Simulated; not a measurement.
A relaxation computed with an electronic-structure code, from input to last step.

```yaml
crystal:
  lattice:
    - [7.10277134, 0.0, 0.0]
    - [0.0, 7.10277134, 0.0]
    - [0.0, 0.0, 3.71373656]
  atoms:
    - { symbol: Zr, position: [0.17407467, 0.67407467, 0.5] }
    - { symbol: Zr, position: [0.82592533, 0.32592533, 0.5] }
    - { symbol: Zr, position: [0.32592533, 0.17407467, 0.5] }
    - { symbol: Zr, position: [0.67407467, 0.82592533, 0.5] }
    - { symbol: Zr, position: [0.0, 0.0, 0.0] }
    - { symbol: Zr, position: [0.5, 0.5, 0.0] }
    - { symbol: Si, position: [0.62185435, 0.12185435, 0.0] }
    - { symbol: Si, position: [0.37814565, 0.87814565, 0.0] }
    - { symbol: Si, position: [0.87814565, 0.62185435, 0.0] }
    - { symbol: Si, position: [0.12185435, 0.37814565, 0.0] }
basis:
  ecutwfc: 420
kpoints:
  mp_grid: { grid: [6, 6, 10] }
hamiltonian:
  xc: pbesol
scf:
  occupations: { method: gaussian, width: 0.1 }
output:
  forces: true
  stress: true
  eigenvalues: true
relax:
  adjacent_minimum: "off"
  f_tol: 0.005
  max_steps: 80
  cell: { stress_tol: 0.05 }
```

```bash
dft run input.yaml --threads 2 --pin off --max-ram 5120MiB --backend cpu --events-out ev --progress --plain --runs-dir out
```

The calculation used DFT PBEsol, scalar-relativistic, plane waves, PAW.

Of 6 frames 5 are shown, positions in Å and forces in eV/Å; the SCF threshold varies from step to step. Steps run on the plane waves of an earlier cell, with a Pulay correction in the pressure. The basis is chosen afresh for the last frame, the zero of the energies, and at times for earlier ones too; energy and pressure step there, also at an unchanged geometry. The mark taken_back stands on steps that the optimiser undid.

```xyz
10
Lattice="7.1028 0.0000 0.0000 0.0000 7.1028 0.0000 0.0000 0.0000 3.7137" Properties=species:S:1:pos:R:3:forces:R:3 pbc="T T T" step=1 free_energy_over_end_meV_per_atom=7.23 pressure_GPa=-3.77
Zr    1.2364    4.7878    1.8569    0.0211    0.0211    0.0000
Zr    5.8664    2.3150    1.8569   -0.0211   -0.0211    0.0000
Zr    2.3150    1.2364    1.8569   -0.0211    0.0211    0.0000
Zr    4.7878    5.8664    1.8569    0.0211   -0.0211    0.0000
Zr    0.0000    0.0000    0.0000    0.0000    0.0000    0.0000
Zr    3.5514    3.5514    0.0000    0.0000    0.0000    0.0000
Si    4.4169    0.8655    0.0000    0.0725    0.0725    0.0000
Si    2.6859    6.2373    0.0000   -0.0725   -0.0725    0.0000
Si    6.2373    4.4169    0.0000   -0.0725    0.0725    0.0000
Si    0.8655    2.6859    0.0000    0.0725   -0.0725    0.0000
10
Lattice="6.9681 0.0000 0.0000 0.0000 6.9681 0.0000 0.0000 0.0000 3.5445" Properties=species:S:1:pos:R:3:forces:R:3 pbc="T T T" step=2 free_energy_over_end_meV_per_atom=26.65 pressure_GPa=8.78 taken_back
Zr    1.2112    4.6953    1.7722    0.0339    0.0339    0.0000
Zr    5.7568    2.2728    1.7722   -0.0339   -0.0339    0.0000
Zr    2.2728    1.2112    1.7722   -0.0339    0.0339    0.0000
Zr    4.6953    5.7568    1.7722    0.0339   -0.0339    0.0000
Zr    0.0000    0.0000    0.0000    0.0000    0.0000    0.0000
Zr    3.4840    3.4840    0.0000    0.0000    0.0000    0.0000
Si    4.3462    0.8622    0.0000   -0.1489   -0.1489    0.0000
Si    2.6218    6.1059    0.0000    0.1489    0.1489    0.0000
Si    6.1059    4.3462    0.0000    0.1489   -0.1489    0.0000
Si    0.8622    2.6218    0.0000   -0.1489    0.1489    0.0000
10
Lattice="7.0659 0.0000 0.0000 0.0000 7.0659 0.0000 0.0000 0.0000 3.6546" Properties=species:S:1:pos:R:3:forces:R:3 pbc="T T T" step=3 free_energy_over_end_meV_per_atom=0.03 pressure_GPa=-0.35
Zr    1.2319    4.7649    1.8273    0.0116    0.0116    0.0000
Zr    5.8339    2.3010    1.8273   -0.0116   -0.0116    0.0000
Zr    2.3010    1.2319    1.8273   -0.0116    0.0116    0.0000
Zr    4.7649    5.8339    1.8273    0.0116   -0.0116    0.0000
Zr    0.0000    0.0000    0.0000    0.0000    0.0000    0.0000
Zr    3.5329    3.5329    0.0000    0.0000    0.0000    0.0000
Si    4.3971    0.8642    0.0000    0.0183    0.0183    0.0000
Si    2.6687    6.2017    0.0000   -0.0183   -0.0183    0.0000
Si    6.2017    4.3971    0.0000   -0.0183    0.0183    0.0000
Si    0.8642    2.6687    0.0000    0.0183   -0.0183    0.0000
10
Lattice="7.0699 0.0000 0.0000 0.0000 7.0699 0.0000 0.0000 0.0000 3.6406" Properties=species:S:1:pos:R:3:forces:R:3 pbc="T T T" step=4 free_energy_over_end_meV_per_atom=-0.06 pressure_GPa=-0.03
Zr    1.2347    4.7697    1.8203   -0.0070   -0.0070    0.0000
Zr    5.8352    2.3002    1.8203    0.0070    0.0070    0.0000
Zr    2.3002    1.2347    1.8203    0.0070   -0.0070    0.0000
Zr    4.7697    5.8352    1.8203   -0.0070    0.0070    0.0000
Zr    0.0000    0.0000    0.0000    0.0000    0.0000    0.0000
Zr    3.5350    3.5350    0.0000    0.0000    0.0000    0.0000
Si    4.3993    0.8644    0.0000    0.0111    0.0111    0.0000
Si    2.6706    6.2055    0.0000   -0.0111   -0.0111    0.0000
Si    6.2055    4.3993    0.0000   -0.0111    0.0111    0.0000
Si    0.8644    2.6706    0.0000    0.0111   -0.0111    0.0000
10
Lattice="7.0656 0.0000 0.0000 0.0000 7.0656 0.0000 0.0000 0.0000 3.6445" Properties=species:S:1:pos:R:3:forces:R:3 pbc="T T T" step=6 free_energy_over_end_meV_per_atom=0.00 pressure_GPa=0.01
Zr    1.2328    4.7656    1.8222    0.0010    0.0010    0.0000
Zr    5.8328    2.3000    1.8222   -0.0010   -0.0010    0.0000
Zr    2.3000    1.2328    1.8222   -0.0010    0.0010    0.0000
Zr    4.7656    5.8328    1.8222    0.0010   -0.0010    0.0000
Zr    0.0000    0.0000    0.0000    0.0000    0.0000    0.0000
Zr    3.5328    3.5328    0.0000    0.0000    0.0000    0.0000
Si    4.3975    0.8648    0.0000    0.0045    0.0045    0.0000
Si    2.6680    6.2008    0.0000   -0.0045   -0.0045    0.0000
Si    6.2008    4.3975    0.0000   -0.0045    0.0045    0.0000
Si    0.8648    2.6680    0.0000    0.0045   -0.0045    0.0000
```

Time: 2.3 min on 2 threads of Arm Neoverse V1 (shared host), peak memory 0.77 GiB.